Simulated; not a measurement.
# SiO2: response to strain

SiO2 is deformed so: equal xy, yz and zx engineering shear strains of +3 %. What stress and forces result, by LAPW, PAW and all-electron datasets made for the crystal?

Program: an electronic-structure code. Level of theory: DFT PBE, scalar-relativistic. These are calculated values, not measurements.

### 1 The structure to begin with

Symmetry: I-42d, No. 122, tetragonal system. The conventional cell has a = 4.748 Å, b = 4.748 Å, c = 7.488 Å, α = 90.00°, β = 90.00°, γ = 90.00°. Si (site symmetry -4) is surrounded by 4 O at 1.62 Å. O (site symmetry 2) has 2 Si at 1.62 Å as nearest neighbours.

As a file:

```xyz
6
Lattice="-2.3740 2.3740 3.7440 2.3740 -2.3741 3.7440 2.3740 2.3740 -3.7440" Properties=species:S:1:pos:R:3 pbc="T T T"
Si    0.0000    0.0000    0.0000
Si    0.0000    2.3740    1.8720
O     1.1870    2.9599    2.8080
O     0.5858    1.1870    0.9360
O    -1.1870    1.7882    2.8080
O    -0.5858    3.5611    0.9360
```

Atoms are numbered in the order of the input: Si1, Si2, O3, O4, O5, O6.

### 2 The deformed structure

Space group I-42d before, Cc after.

### 3 Full-potential LAPW

The input, input.yaml:

```yaml
crystal:
  lattice:
    - [-2.28227925, 2.39459925, 3.744]
    - [2.39459925, -2.28227925, 3.744]
    - [2.35350075, 2.35350075, -3.6727785]
  atoms:
    - { symbol: Si, position: [0.0, 0.0, 0.0] }
    - { symbol: Si, position: [0.75, 0.25, 0.5] }
    - { symbol: O, position: [0.99838, 0.625, 0.87338] }
    - { symbol: O, position: [0.375, 0.24838, 0.37338] }
    - { symbol: O, position: [0.75162, 0.125, 0.12662] }
    - { symbol: O, position: [0.875, 0.00162, 0.62662] }
kpoints:
  mp_grid: { grid: [7, 7, 7] }
  band_path:
    path:
      - [0.0, 0.0, 0.0]
      - [0.5, 0.5, -0.5]
      - [0.7904446328, 0.2095553672, -0.5]
      - [0.2095553672, -0.2095553672, -0.5]
      - [0.0, 0.0, -0.5]
      - [0.0, 0.0, 0.0]
      - [0.5, -0.5, 0.0]
      - [0.5, 0.0, -0.5]
      - [0.0, 0.0, 0.0]
    npoints: 5
scf:
  occupations: { method: fermi_dirac, width: 0.03 }
hamiltonian:
  xc: pbe
  pseudopotentials: { kind: all_electron, lapw: { basis_error: 0.001 } }
output:
  forces: true
  stress: true
  eigenvalues: true
```

Command:

```sh
dft run input.yaml --threads 2 --pin off --max-ram 6144MiB --backend cpu --events-out ev --progress --plain --runs-dir out
```

What it wrote, cut to the lines that bear on the results:

```text
LAPW: plane waves up to 12.179 Å⁻¹, error target 1.0e-3 eV per atom; small_component_spin mean_spin; O in spheres of 0.770 Å, 8 of its electrons in bands, Dirac shells []; Si in spheres of 0.828 Å, 12 of its electrons in bands, Dirac shells []
[...]
Pseudopotentials: kind: all_electron
Pseudopotential: Si, LAPW, valence charge 12, Koelling and Harmon's equation, gaussian nucleus
Pseudopotential: O, LAPW, valence charge 8, Koelling and Harmon's equation, gaussian nucleus
Functional definition: PBE
[...]
Crystal: 6 atoms, lattice volume = 84.350 Å³
Basis set: ecut = 565.0987556079901 eV, 2575 PW (Γ), exchange–correlation at level 2
Bands: 34, of which v1, the nominal top of the filled ones, is band 28 counted from 1 (27 counted from 0)
Symmetry: 2 space group operations
Space group: Cc (ITA 9), of the structure as read, at distance tolerance 4.4e-5 Å
k-points: 100 of 343 (time reversal used)
[...]
SCF iter   1: F=—  HF=-23990.964647 eV  |F-HF|=—  |Δ(HF+E_count)|=         —  Δρ=1.35e-1  dr2=1.45e1  ethr=2.59e-2  ⟨swp⟩=2.0  Hψ=24201  notcnv=0
[...]
the basis was enlarged: its passes take 719.7 KiB over the memory plan, 2 of 2 planned eigensolver slots
[...]
SCF iter   9: F=-23984.703337 eV  HF=-23984.703337 eV  |F-HF|=4.76e-8  |Δ(HF+E_count)|=   5.23e-7  Δρ=5.05e-6  dr2=2.27e-8  ethr=3.05e-10  ⟨swp⟩=3.0  Hψ=10064  notcnv=0
[...]
NSCF: frozen V_eff on 41 k-points
SCF converged after 9 iterations
Free energy (F): -23984.703337 eV
[...]
E sigma→0 (E₀):  -23984.703337 eV
Fermi energy:    4.858736 eV
[...]
--- Forces (eV/Å), atoms counted from 1 ---
  atom   1  Si    -0.17715128     1.39886840     0.60079531
  atom   2  Si     1.39886840    -0.17715128     0.60079531
  atom   3  O     -0.85626553    -0.15117093    -0.68524114
  atom   4  O     -0.15117093    -0.85626553    -0.68524114
  atom   5  O      0.27706052    -0.49133247     0.08445263
  atom   6  O     -0.49133247     0.27706052     0.08445263
[...]
--- Stress (GPa, compression-positive) ---
        4.613001      -3.147458      -5.353849
       -3.147458       4.613001      -5.353849
       -5.353849      -5.353849       2.626502
  P = ⅓ Tr σ = 3.9508 GPa (39.508 kbar)
--- Band table (eV; the first three rows and the last of 100) ---
[...]
```

Run time: 1.9 min. Hardware: 2 threads of Intel Xeon 6975P-C (Granite Rapids), shared host; peak memory 1.2 GiB.

In short: pressure 3.95 GPa; gap 5.97 eV, direct at Γ; largest force 1.533 eV/Å.

### 4 Frozen-core PAW

The input, input.yaml:

```yaml
crystal:
  lattice:
    - [-2.28227925, 2.39459925, 3.744]
    - [2.39459925, -2.28227925, 3.744]
    - [2.35350075, 2.35350075, -3.6727785]
  atoms:
    - { symbol: Si, position: [0.0, 0.0, 0.0] }
    - { symbol: Si, position: [0.75, 0.25, 0.5] }
    - { symbol: O, position: [0.99838, 0.625, 0.87338] }
    - { symbol: O, position: [0.375, 0.24838, 0.37338] }
    - { symbol: O, position: [0.75162, 0.125, 0.12662] }
    - { symbol: O, position: [0.875, 0.00162, 0.62662] }
kpoints:
  mp_grid: { grid: [7, 7, 7] }
scf:
  occupations: { method: fermi_dirac, width: 0.03 }
hamiltonian:
  xc: pbe
  pseudopotentials: { kind: paw }
output:
  forces: true
  stress: true
  eigenvalues: true
  efg: { contact_densities: true }
```

Command:

```sh
dft run input.yaml --threads 2 --pin off --max-ram 6144MiB --backend cpu --events-out ev --progress --plain --runs-dir out
```

What it wrote:

```text
Engine: dft
Pseudopotentials: kind: paw
Pseudopotential: Si, paw, valence charge 4, recommended cutoff 420 eV (normal)
Pseudopotential: O, paw, valence charge 6, recommended cutoff 420 eV (normal)
Functional definition: PBE
  parameter kappa = 0.804
  parameter beta = 0.06672455060314922
  exchange = pbe_x(kappa = kappa, mu = beta*pi^2/3)
  correlation = pbe_c(beta = beta)
Crystal: 6 atoms, lattice volume = 84.350 Å³
Basis set: ecut = 420 eV, 1643 PW (Γ), exchange–correlation on 72×72×72 points (8 copies of the dense FFT grid, shifted against one another)
Bands: 22, of which v1, the nominal top of the filled ones, is band 16 counted from 1 (15 counted from 0)
Symmetry: 2 space group operations
Space group: Cc (ITA 9), of the structure as read, at distance tolerance 4.4e-5 Å
k-points: 100 of 343 (time reversal used)
Non-local potential: Si, projectors of the file, l = 0: 2, l = 1: 2, l = 2: 2
Non-local potential: O, projectors of the file, l = 0: 2, l = 1: 2, l = 2: 1
PAW form: soft (Blöchl's): semilocal exchange-correlation on the pseudo side does not see the compensation charge
PAW one-centre angular grid: Si, 110 points (default); XC on 64 Gauss nodes
PAW one-centre angular grid: O, 110 points (default); XC on 64 Gauss nodes
Initial density: superposition of atomic densities (neutral atoms: chi_scale 0, normalization atom), corrected by the library's trained network
Initial wavefunctions: pseudopotential atomic-orbital guess
Functional: x = pbe(κ = 0.804, μ = 0.2195149727645171), c = pbe(β = 0.06672455060314922)
SCF iter   1: F=—  HF=-3548.010614 eV  |F-HF|=—  |Δ(HF+E_count)|=         —  Δρ=1.06e-3  dr2=2.82e-4  ethr=1.77e-3  ⟨swp⟩=6.9  Hψ=13086  notcnv=0  defer=2
preconditioner: auto → none  [insulator: Δε(μ)=5.964 eV  Ē_g=16.685 eV  σ=0.030 eV  W_gap=1.00  n_scr=14 (ndim 8)  ℏωp=22.9 eV  f_vac=0.207  D(μ)=0.00/eV (n_scr^D=0)  ε∞_Penn≈2.9]
SCF iter   2: F=—  HF=-3548.013309 eV  |F-HF|=—  |Δ(HF+E_count)|=   2.70e-3  Δρ=5.94e-4  dr2=9.91e-5  ethr=8.81e-7  ⟨swp⟩=3.0  Hψ=5646  notcnv=0  defer=170
SCF iter   3: F=—  HF=-3548.013705 eV  |F-HF|=—  |Δ(HF+E_count)|=   3.96e-4  Δρ=2.41e-4  dr2=1.76e-5  ethr=3.10e-7  ⟨swp⟩=2.0  Hψ=3212  notcnv=0  defer=76
automatic band count: iteration 3 solves 21 bands in place of 22: the levels show a gap, and the empty bands left out lie too high to hold charge; the band table lists the bands solved (type scf.n_extra_bands for more)
SCF iter   4: F=—  HF=-3548.013792 eV  |F-HF|=—  |Δ(HF+E_count)|=   8.72e-5  Δρ=7.48e-5  dr2=2.90e-6  ethr=5.50e-8  ⟨swp⟩=2.0  Hψ=3612  notcnv=0  defer=76
SCF iter   5: F=—  HF=-3548.013792 eV  |F-HF|=—  |Δ(HF+E_count)|=   4.31e-7  Δρ=2.53e-5  dr2=2.41e-7  ethr=9.07e-9  ⟨swp⟩=2.0  Hψ=3250  notcnv=0  defer=76
SCF iter   6: F=-3548.013792 eV  HF=-3548.013792 eV  |F-HF|=6.39e-8  |Δ(HF+E_count)|=   7.97e-8  Δρ=1.18e-5  dr2=8.25e-8  ethr=3.13e-10  ⟨swp⟩=9.1  Hψ=10467  notcnv=0
SCF 1 converged in 6 iterations: F = -3548.013792 eV  dr2 = 8.25e-8
SCF converged after 6 iterations
Free energy (F): -3548.013792 eV
Harris-Foulkes:  -3548.013792 eV  (|F-HF|=6.39e-8)
Internal energy: -3548.013792 eV  (E = F + TS)
E sigma→0 (E₀):  -3548.013792 eV
Fermi energy:    4.239146 eV
--- Per-component energies (eV) ---
  E_band       = -170.985179
  E_kinetic    = 804.930106
  E_local      = -2198.892150  (includes V_loc(G=0)·N_el)
  E_nonlocal   = 240.555124
  E_hartree    = 804.899804
  E_xc         = -408.736132
  E_vxc        = -474.419911  (∫ρ·V_xc dr)
  E_paw        = -1662.297965  (= ΣΔE_a)
  E_vpaw       = -152.967108  (= ΣTr[D̂ρ^β])
  E_aug_tail   = 0.010371  (compensation charges beyond the density's cutoff)
  E_ewald      = -1128.482949
  E_smearing   = -0.000000  (= −TS)
  E_closure    = -0.000000  (closes the sum)
  Σ components = -3548.013792   (vs F -3548.013792, Δ=0.00e0)
--- Forces (eV/Å), atoms counted from 1 ---
  atom   1  Si    -0.17491177     1.39364366     0.60143916
  atom   2  Si     1.39364366    -0.17491177     0.60143916
  atom   3  O     -0.85733343    -0.14919026    -0.68634635
  atom   4  O     -0.14919026    -0.85733343    -0.68634635
  atom   5  O      0.27791041    -0.49013757     0.08491553
  atom   6  O     -0.49013757     0.27791041     0.08491553
  max |Σ_I F_I| component: 1.90e-5 eV/Å
--- Stress (GPa, compression-positive) ---
        4.622647      -3.151981      -5.350249
       -3.151981       4.622647      -5.350249
       -5.350251      -5.350251       2.646405
  P = ⅓ Tr σ = 3.9639 GPa (39.639 kbar)
--- PAW observables at the nuclei: V_zz in 10²¹ V/m², potentials from the cell's mean, atoms counted from 1 ---
  atom   1  Si V_zz =    +1.095338   η = 0.8553   by run symmetry: allowed
            electrostatic potential = -1353.853221 V   contact ρ = 12801.652929 e/Å³
  atom   2  Si V_zz =    +1.095338   η = 0.8553   by run symmetry: allowed
            electrostatic potential = -1353.853221 V   contact ρ = 12801.652929 e/Å³
  atom   3  O  V_zz =    +9.595626   η = 0.2954   by run symmetry: allowed
            electrostatic potential = -618.177664 V   contact ρ = 2154.012432 e/Å³
  atom   4  O  V_zz =    +9.595626   η = 0.2954   by run symmetry: allowed
            electrostatic potential = -618.177664 V   contact ρ = 2154.012432 e/Å³
  atom   5  O  V_zz =    +8.269476   η = 0.3552   by run symmetry: allowed
            electrostatic potential = -618.137009 V   contact ρ = 2153.949117 e/Å³
  atom   6  O  V_zz =    +8.269476   η = 0.3552   by run symmetry: allowed
            electrostatic potential = -618.137009 V   contact ρ = 2153.949117 e/Å³
--- Band table (eV; the first three rows and the last of 100) ---
  k-point 0: bands = ["-17.9461", "-15.9875", "-15.7176", "-15.6018", "-7.5943", "-4.0852", "-4.0685", "-3.7827", "-1.3013", "-0.8397", "-0.2835", "-0.0995", "-0.0887", "0.1861", "1.1436", "1.2240", "7.1876", "9.9035", "12.2299", "12.5663", "12.7119"]
  k-point 1: bands = ["-17.8592", "-16.0727", "-15.7299", "-15.6560", "-7.4046", "-4.2866", "-3.9717", "-3.6565", "-1.3795", "-0.7672", "-0.5342", "-0.2274", "-0.0755", "0.3120", "1.1154", "1.1866", "7.6612", "10.2227", "11.6929", "12.4967", "12.6655"]
  k-point 2: bands = ["-17.6098", "-16.3576", "-15.7572", "-15.7346", "-6.8887", "-4.7458", "-3.7256", "-3.4719", "-1.5366", "-0.9720", "-0.6627", "-0.5296", "0.0412", "0.5158", "1.0498", "1.0789", "8.8142", "10.9970", "11.2048", "11.8743", "12.4820"]
  k-point 99: bands = ["-17.1039", "-16.9608", "-15.8025", "-15.7301", "-5.6998", "-5.4709", "-3.5180", "-3.4267", "-1.4088", "-1.1309", "-0.9224", "-0.5065", "-0.2915", "-0.0766", "1.0132", "1.0821", "10.2378", "10.3497", "10.7691", "10.9688", "13.1192"]
```

It took 4.8 s on 2 threads of Intel Xeon 6975P-C (Granite Rapids), shared host; peak memory 0.47 GiB.

This run gives: pressure 3.96 GPa; gap on the k mesh 5.96 eV (an odd mesh misses the zone boundary); largest force 1.528 eV/Å; Vzz Si1 1.10 (η = 0.86), O3 9.60 (η = 0.30), O5 8.27 (η = 0.36) (10²¹ V/m²).

(Part 1 of 2 ends here.)
